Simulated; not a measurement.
Bicrystals of relaxed bulk ZrRu (Pm-3m, 17.48 Å³/atom, gap on the mesh 0.00 eV): one grain is mirrored in the boundary plane and shifted (fractions of the plane's cell), where said the two species change places in it, close atoms are joined, tilt boundaries are opened by 0.15 Å, then atoms and the cell's height are relaxed. Energies are the mean of the cell's two boundaries over the bulk on a matched mesh; other shifts may lie lower.

These are results of DFT PBE, scalar-relativistic, plane waves, PAW, not measurements.

Settings: cutoff 420 eV, Γ-centred mesh 8×6×2 on the computed 24-atom cell, Gaussian smearing of 0.10 eV; no spin polarisation.

Start (Σ3 (211), mirror between planes, shift [0.5, 0]):

```yaml
crystal:
  lattice:
    - [4.62466, 0.00000, 0.00000]
    - [0.00000, 5.66402, 0.00000]
    - [0.00000, 0.00000, 16.32028]
  atoms:
    - { symbol: Zr, position: [0.50000, 0.16667, 0.04082] }
    - { symbol: Zr, position: [0.00000, 0.83333, 0.12262] }
    - { symbol: Zr, position: [0.50000, 0.50000, 0.20442] }
    - { symbol: Zr, position: [0.00000, 0.16667, 0.28622] }
    - { symbol: Zr, position: [0.50000, 0.83333, 0.36802] }
    - { symbol: Ru, position: [0.50000, 0.66667, 0.04082] }
    - { symbol: Ru, position: [0.00000, 0.33333, 0.12262] }
    - { symbol: Ru, position: [0.50000, 0.00000, 0.20442] }
    - { symbol: Ru, position: [0.00000, 0.66667, 0.28622] }
    - { symbol: Ru, position: [0.50000, 0.33333, 0.36802] }
    - { symbol: Zr, position: [0.00000, 0.50000, 0.44983] }
    - { symbol: Ru, position: [0.00000, 0.00000, 0.44983] }
    - { symbol: Zr, position: [0.00000, 0.16667, 0.94999] }
    - { symbol: Zr, position: [0.50000, 0.83333, 0.86819] }
    - { symbol: Zr, position: [0.00000, 0.50000, 0.78639] }
    - { symbol: Zr, position: [0.50000, 0.16667, 0.70459] }
    - { symbol: Zr, position: [0.00000, 0.83333, 0.62278] }
    - { symbol: Ru, position: [0.00000, 0.66667, 0.94999] }
    - { symbol: Ru, position: [0.50000, 0.33333, 0.86819] }
    - { symbol: Ru, position: [0.00000, 0.00000, 0.78639] }
    - { symbol: Ru, position: [0.50000, 0.66667, 0.70459] }
    - { symbol: Ru, position: [0.00000, 0.33333, 0.62278] }
    - { symbol: Zr, position: [0.50000, 0.50000, 0.54098] }
    - { symbol: Ru, position: [0.50000, 0.00000, 0.54098] }
```

Question: What does the relaxation give?

Answer: The free energy falls by 28 meV/atom.

| Quantity | Value |
| --- | --- |
| boundary energy (mJ/m²) | 1431 |
| excess width (Å) | 0.13 |
| gap on the mesh (eV) | 0 |

Relaxed structure:
```
CELL_PARAMETERS angstrom
4.62466 0.00000 0.00000
0.00000 5.66402 0.00000
0.00000 0.00000 16.28369
ATOMIC_POSITIONS crystal
Zr 0.50000 0.16715 0.04938
Zr 0.00000 0.82107 0.11617
Zr 0.50000 0.50706 0.20643
Zr 0.00000 0.15961 0.28438
Zr 0.50000 0.84560 0.37464
Ru 0.50000 0.65935 0.04344
Ru 0.00000 0.32224 0.12067
Ru 0.50000 0.99878 0.20696
Ru 0.00000 0.66789 0.28385
Ru 0.50000 0.34442 0.37014
Zr 0.00000 0.49952 0.44143
Ru 0.00000 0.00732 0.44737
Zr 0.00000 0.16715 0.94143
Zr 0.50000 0.82107 0.87464
Zr 0.00000 0.50706 0.78438
Zr 0.50000 0.15961 0.70643
Zr 0.00000 0.84560 0.61617
Ru 0.00000 0.65935 0.94737
Ru 0.50000 0.32224 0.87014
Ru 0.00000 0.99878 0.78385
Ru 0.50000 0.66789 0.70696
Ru 0.00000 0.34442 0.62067
Zr 0.50000 0.49952 0.54938
Ru 0.50000 0.00732 0.54344
```

Small energy differences in metals hang on the k mesh (about 10 mJ/m² or 1 to 2 meV/atom on the mesh of the relaxation).

The run took 4.3 min on 4 threads of AMD EPYC 9R45 96-Core Processor (Zen 5), on a shared host, peak memory 3.6 GiB.